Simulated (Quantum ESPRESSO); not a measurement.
# SiRu (P2_13) in Quantum ESPRESSO: relaxation of the atoms with PW91

Aim: the relaxation of the atoms of SiRu with PW91.

Program: Quantum ESPRESSO 7.5. These are calculated values, not measurements. Logs are shortened: lines on timing, memory, paths and dates and some standing lists are left out, and cuts for length are marked.

## 1. The undisturbed crystal

Symmetry: P2_13, No. 198, cubic system. Conventional cell: a = 4.709 Å, b = 4.709 Å, c = 4.709 Å, α = 90.00°, β = 90.00°, γ = 90.00°. Ru (site symmetry 3) has 7 Si at 2.38 to 2.70 Å as nearest neighbours. Si (site symmetry 3) is surrounded by 7 Ru at 2.38 to 2.70 Å.

The cell comes from a database or a generator and needn't be the stable form of this composition.

## 2. Relaxation of the atoms, PW91 (atoms moved at random, drawn with an rms of 0.02 Å)

Contents of run.py:

```python
import numpy as np
from ase.calculators.espresso import Espresso, EspressoProfile
from ase.io import read

atoms = read('SiRu.cif')

input_data = {
    'control': {'calculation': 'scf', 'prefix': 'pwscf', 'outdir': './tmp', 'tprnfor': True, 'tstress': True, 'disk_io': 'low'},
    'system': {'ecutwfc': 45.0, 'ecutrho': 360.0, 'nbnd': 52, 'input_dft': 'pw91', 'occupations': 'smearing', 'smearing': 'fd', 'degauss': 0.00183747},
    'electrons': {'conv_thr': 1.6e-09, 'electron_maxstep': 120, 'mixing_beta': 0.5},
}
pseudopotentials = {'Si': 'si_pbesol_v1.uspp.F.UPF', 'Ru': 'ru_pbesol_v1.2.uspp.F.UPF'}
profile = EspressoProfile(command='pw.x', pseudo_dir='pseudo')
dft = Espresso(profile=profile, input_data=input_data, pseudopotentials=pseudopotentials, kpts=(3, 3, 3), koffset=(0, 0, 0))
atoms.calc = dft

from ase.optimize import LBFGS
done = LBFGS(atoms, trajectory='opt.traj').run(fmax=0.02, steps=30)
print('converged', done)
print(f'energy {atoms.get_potential_energy():.8f} eV')
print('forces (eV/A)')
print(np.round(atoms.get_forces(), 6))
print('stress (eV/A^3, Voigt)')
print(np.round(atoms.get_stress(), 8))
print(f'Fermi level {dft.get_fermi_level():.4f} eV')
```

Contents of SiRu.cif:

```cif
data_SiRu
_cell_length_a 4.70859538
_cell_length_b 4.70859538
_cell_length_c 4.70859538
_cell_angle_alpha 90.00000000
_cell_angle_beta 90.00000000
_cell_angle_gamma 90.00000000
_space_group_name_H-M_alt 'P1'
_space_group_name_Hall 'P 1'
_space_group_IT_number 1
loop_
_space_group_symop_operation_xyz
'x,y,z'
loop_
_atom_site_label
_atom_site_type_symbol
_atom_site_symmetry_multiplicity
_atom_site_Wyckoff_symbol
_atom_site_fract_x
_atom_site_fract_y
_atom_site_fract_z
_atom_site_occupancy
Ru1 Ru 1 a 0.1267800000 0.1306850000 0.1325670000 1
Ru2 Ru 1 a 0.3688100000 0.8671350000 0.6291200000 1
Ru3 Ru 1 a 0.6295650000 0.3710970000 0.8681000000 1
Ru4 Ru 1 a 0.8687310000 0.6256820000 0.3670010000 1
Si1 Si 1 a 0.8352360000 0.8381110000 0.8404530000 1
Si2 Si 1 a 0.6617150000 0.1657700000 0.3388240000 1
Si3 Si 1 a 0.3375650000 0.6653550000 0.1601890000 1
Si4 Si 1 a 0.1622100000 0.3416060000 0.6588240000 1
```

Potentials or basis: GBRV 1.5 PBEsol.

The run is started by

```bash
> OMP_NUM_THREADS=1 python run.py
```

The log of the run:

```text
Step          Energy          fmax
LBFGS:    0   -11116.398989        0.621873
LBFGS:    1   -11116.411377        0.405387
LBFGS:    2   -11116.421235        0.082534
LBFGS:    3   -11116.421571        0.068425
LBFGS:    4   -11116.422130        0.034955
LBFGS:    5   -11116.422197        0.033623
LBFGS:    6   -11116.422306        0.018406
converged True
energy -11116.42230584 eV
forces (eV/A)
[[ 0.003302 -0.010596 -0.006617]
 [ 0.005188  0.007088  0.007224]
 [-0.006739  0.003402 -0.016787]
 [-0.004767  0.002006 -0.003421]
 [ 0.000755  0.009062  0.002161]
 [-0.009885 -0.007789  0.000736]
 [ 0.003812 -0.002368  0.00528 ]
 [ 0.008333 -0.000804  0.011425]]
stress (eV/A^3, Voigt)
[-2.498307e-02 -2.473884e-02 -2.455796e-02  1.840000e-06  1.102000e-05
  7.437000e-05]
Fermi level 18.3272 eV
```

espresso.pwi:

```text
&CONTROL
   calculation      = 'scf'
   tstress          = .true.
   tprnfor          = .true.
   outdir           = './tmp'
   prefix           = 'pwscf'
   disk_io          = 'low'
   pseudo_dir       = 'pseudo'
/
&SYSTEM
   nbnd             = 52
   ecutwfc          = 45.0
   ecutrho          = 360.0
   occupations      = 'smearing'
   degauss          = 0.00183747
   smearing         = 'fd'
   input_dft        = 'pw91'
   ntyp             = 2
   nat              = 8
   ibrav            = 0
/
&ELECTRONS
   electron_maxstep = 120
   conv_thr         = 1.6e-09
   mixing_beta      = 0.5
/
&IONS
/
&CELL
/
&FCP
/
&RISM
/
ATOMIC_SPECIES
Ru 101.07 ru_pbesol_v1.2.uspp.F.UPF
Si 28.085 si_pbesol_v1.uspp.F.UPF

K_POINTS automatic
3 3 3  0 0 0

CELL_PARAMETERS angstrom
4.70859538000000 0.00000000000000 0.00000000000000
0.00000000000000 4.70859538000000 0.00000000000000
0.00000000000000 0.00000000000000 4.70859538000000

ATOMIC_POSITIONS angstrom
Ru 0.6073874357 0.6172153538 0.6102074913  
Ru 1.7354245233 4.0980143466 2.9640108309  
Ru 2.9621040164 1.7438014829 4.0936745381  
Ru 4.0901581397 2.9710198623 1.7386300477  
Si 3.9402561663 3.9480224990 3.9434403141  
Si 3.1123367258 0.7667185916 1.5897344528  
Si 1.5854385235 3.1210457802 0.7585797110  
Si 0.7570716737 1.5941630392 3.1129284150
```

espresso.pwo:

```text
This program is part of the open-source Quantum ESPRESSO suite
     for quantum simulation of materials; please cite
         "P. Giannozzi et al., J. Phys.:Condens. Matter 21 395502 (2009);
         "P. Giannozzi et al., J. Phys.:Condens. Matter 29 465901 (2017);
         "P. Giannozzi et al., J. Chem. Phys. 152 154105 (2020);
     in publications or presentations arising from this work. More details at

Warning: card &CELL ignored
Warning: card &FCP ignored
Warning: card &RISM ignored

     IMPORTANT: XC functional enforced from input :
     Exchange-correlation= PW91
                           (   1   4   2   2   0   0   0)
     Any further DFT definition will be discarded
     Please, verify this is what you really want

     G-vector sticks info
     --------------------
     sticks:   dense  smooth     PW     G-vecs:    dense   smooth      PW
     Sum        2249    1125    325                80989    28545    4337

     Using Slab Decomposition

     bravais-lattice index     =            0
     lattice parameter (alat)  =       8.8980  a.u.
     unit-cell volume          =     704.4833 (a.u.)^3
     number of atoms/cell      =            8
     number of atomic types    =            2
     number of electrons       =        80.00
     number of Kohn-Sham states=           52
     kinetic-energy cutoff     =      45.0000  Ry
     charge density cutoff     =     360.0000  Ry
     scf convergence threshold =      1.6E-09
     mixing beta               =       0.5000
     number of iterations used =            8  plain     mixing
     Exchange-correlation= PW91
                           (   1   4   2   2   0   0   0)

     celldm(1)=   8.897956  celldm(2)=   0.000000  celldm(3)=   0.000000
     celldm(4)=   0.000000  celldm(5)=   0.000000  celldm(6)=   0.000000

[... 315 lines left out ...]
     7.1995   8.5567   9.2854  10.1337  12.1686  12.3592  12.7488  13.1684
    13.7787  13.9111  14.1697  14.3905  14.7386  15.0003  15.2313  15.5065
    15.6350  15.9392  16.1789  16.5240  16.6883  16.9052  17.5333  17.7756
    18.5677  19.0197  19.9542  20.6510  21.5093  21.7823  21.9351  22.1967
    22.5291  23.0375  23.6701  24.1188

          k =-0.3333-0.3333 0.3333 (  3590 PWs)   bands (ev):

   -54.5251 -54.5171 -54.5029 -54.4988 -24.7902 -24.7720 -24.7332 -24.7007
   -24.6256 -24.5964 -24.5384 -24.4977 -24.4041 -24.3861 -24.3725 -24.3602
     7.8271   8.8315   9.3521   9.9765  11.3899  11.8276  13.0023  13.3097
    13.6158  13.9344  14.1266  14.4564  14.5168  14.6964  15.0574  15.1595
    15.7132  16.0803  16.4952  16.5215  16.7449  17.1007  17.1379  17.3949
    18.5852  18.8419  19.8004  20.1362  21.1135  21.6524  22.3709  23.4046
    23.5284  23.7568  24.1891  24.5529

          k =-0.3333 0.3333-0.3333 (  3590 PWs)   bands (ev):

   -54.5252 -54.5169 -54.5032 -54.4986 -24.7899 -24.7726 -24.7328 -24.7008
   -24.6258 -24.5959 -24.5390 -24.4974 -24.4041 -24.3864 -24.3723 -24.3601
     7.8273   8.8305   9.3528   9.9764  11.3898  11.8284  13.0019  13.3108
    13.6152  13.9330  14.1268  14.4581  14.5172  14.6943  15.0577  15.1605
    15.7117  16.0810  16.4959  16.5203  16.7455  17.1004  17.1382  17.3949
    18.5854  18.8403  19.8006  20.1373  21.1134  21.6521  22.3717  23.4035
    23.5269  23.7573  24.1886  24.5604

          k = 0.3333-0.3333-0.3333 (  3590 PWs)   bands (ev):

   -54.5251 -54.5171 -54.5030 -54.4987 -24.7901 -24.7721 -24.7331 -24.7008
   -24.6258 -24.5962 -24.5385 -24.4977 -24.4041 -24.3862 -24.3725 -24.3602
     7.8271   8.8315   9.3520   9.9763  11.3898  11.8276  13.0025  13.3105
    13.6157  13.9336  14.1266  14.4574  14.5171  14.6959  15.0571  15.1597
    15.7127  16.0803  16.4952  16.5209  16.7447  17.1009  17.1379  17.3952
    18.5855  18.8410  19.8008  20.1367  21.1139  21.6522  22.3718  23.4036
    23.5278  23.7564  24.1888  24.5658

     the Fermi energy is    18.3272 ev

!    total energy              =    -817.04204099 Ry
     estimated scf accuracy    <          1.2E-10 Ry
     smearing contrib. (-TS)   =      -0.00000373 Ry
     internal energy E=F+TS    =    -817.04203726 Ry

     The total energy is F=E-TS. E is the sum of the following terms:
     one-electron contribution =    -255.60463776 Ry
     hartree contribution      =     177.29591932 Ry
     xc contribution           =    -122.69509784 Ry
     ewald contribution        =    -616.03822099 Ry

     convergence has been achieved in  14 iterations

     negative rho (up, down):  2.926E-01 0.000E+00

     Forces acting on atoms (cartesian axes, Ry/au):

     atom    1 type  1   force =     0.00012844   -0.00041213   -0.00025737
     atom    2 type  1   force =     0.00020178    0.00027566    0.00028095
     atom    3 type  1   force =    -0.00026210    0.00013231   -0.00065290
     atom    4 type  1   force =    -0.00018541    0.00007804   -0.00013305
     atom    5 type  2   force =     0.00002936    0.00035246    0.00008406
     atom    6 type  2   force =    -0.00038448   -0.00030296    0.00002861
     atom    7 type  2   force =     0.00014828   -0.00009210    0.00020535
     atom    8 type  2   force =     0.00032412   -0.00003129    0.00044435

     Total force =     0.001329     Total SCF correction =     0.000011

     Computing stress (Cartesian axis) and pressure

     negative rho (up, down):  2.926E-01 0.000E+00
          total   stress  (Ry/bohr**3)                   (kbar)     P=       39.67
   0.00027210  -0.00000081  -0.00000012           40.03       -0.12       -0.02
  -0.00000081   0.00026944  -0.00000002           -0.12       39.64       -0.00
  -0.00000012  -0.00000002   0.00026747           -0.02       -0.00       39.35

=------------------------------------------------------------------------------=
   JOB DONE.
=------------------------------------------------------------------------------=
```

Wall time 11 min (1 thread of Intel Xeon Platinum 8259CL at 2.50GHz (Skylake/Cascade Lake), shared host); peak memory 0.36 GiB.

Results:

- Free energy: -11116.4233 eV
- Energy gained by relaxing: 2.9 meV/atom
- Ionic steps: 7
- Pressure after relaxing: 4.0 GPa
- Largest force after relaxing: 0.018 eV/Å
- Band gap on the k mesh: 0.45 eV, indirect (least direct gap 0.46 eV)

Forces on the atoms (eV/Å):
```
Ru   0.003 -0.011 -0.007
Ru   0.005  0.007  0.007
Ru  -0.007  0.003 -0.017
Ru  -0.005  0.002 -0.003
Si   0.001  0.009  0.002
Si  -0.010 -0.008  0.001
Si   0.004 -0.002  0.005
Si   0.008 -0.001  0.011
```

The path:
| step | energy change (eV) | largest force (eV/Å) |
| --- | --- | --- |
| 1 | 0.0000 | 0.6219 |
| 2 | -0.0124 | 0.4054 |
| 3 | -0.0222 | 0.0825 |
| 4 | -0.0226 | 0.0684 |
| 5 | -0.0231 | 0.0350 |
| 6 | -0.0232 | 0.0336 |
| 7 | -0.0233 | 0.0184 |

Final structure:
```yaml
crystal:
  lattice:
    - [4.70860, 0.00000, 0.00000]
    - [0.00000, 4.70860, 0.00000]
    - [0.00000, 0.00000, 4.70860]
  atoms:
    - { symbol: Ru, position: [0.12900, 0.13108, 0.12959] }
    - { symbol: Ru, position: [0.36857, 0.87033, 0.62949] }
    - { symbol: Ru, position: [0.62908, 0.37034, 0.86940] }
    - { symbol: Ru, position: [0.86866, 0.63098, 0.36925] }
    - { symbol: Si, position: [0.83682, 0.83847, 0.83750] }
    - { symbol: Si, position: [0.66099, 0.16283, 0.33762] }
    - { symbol: Si, position: [0.33671, 0.66284, 0.16111] }
    - { symbol: Si, position: [0.16079, 0.33856, 0.66112] }
```

Caveat: the k mesh is coarse (spacing up to 0.44 Å⁻¹), so the values aren't converged; the potentials were made for another functional, which shifts forces and pressure; an odd mesh through Γ misses points on the zone boundary, where band edges often lie.
